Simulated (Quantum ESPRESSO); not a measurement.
RuPbO3 under changes of volume

One of the cells (12.801 Å³/atom); the others are scaled copies at fixed shape and fractional positions:

```xyz
5
Lattice="4.0001 0.0000 0.0000 0.0000 4.0001 0.0000 0.0000 0.0000 4.0001" Properties=species:S:1:pos:R:3 pbc="T T T"
Pb    2.0001    2.0001    2.0001
Ru    0.0000    0.0000    0.0000
O     2.0001    0.0000    0.0000
O     0.0000    2.0001    0.0000
O     0.0000    0.0000    2.0001
```

The cell comes from a database or a generator and needn't be the stable form of this composition.

- Program: Quantum ESPRESSO 7.5
- Functional: PBE
- Potentials or basis: SSSP 1.3 efficiency PBE
- Cutoff: 816 eV
- Density cutoff: 5987 eV
- k mesh: 7 × 7 × 7
- Occupations: fermi-dirac, width 0.05 eV
- Spin: no spin polarisation

```csv
volume (Å³/atom),energy over the lowest point (meV/atom),pressure (GPa)
12.033,16.76,9.3
12.289,5.07,4.9
12.545,0.00,1.0
12.801,0.71,-2.4
13.057,?,?
13.313,16.93,-8.2
13.569,31.51,-10.7
```

What does the run at 13.057 Å³/atom give?

Energy over the lowest point 6.52 meV/atom; pressure -5.5 GPa.

Worked out: A Birch-Murnaghan fit of order 3 (a polynomial in V^(-2/3)) to the other rows has its minimum at 12.64 Å³/atom with B0 = V·E''(V) = 171 GPa and B' = 4.8. It gives 6.53 meV/atom at 13.057 Å³/atom, against the run's 6.52, and -dE/dV = -5.2 GPa, against -5.5.

Energies are extrapolated to zero smearing.

Run times: 7 timed runs behind this (PBE single point; inputs of 5 atoms) took 42 to 62 s of wall time each (median 51 s), on one thread of Intel Xeon Platinum 8488C (Sapphire Rapids). Launch command: `OMP_NUM_THREADS=1 pw.x -in pw.in > pw.out`. The hosts were shared, so the times are rough.
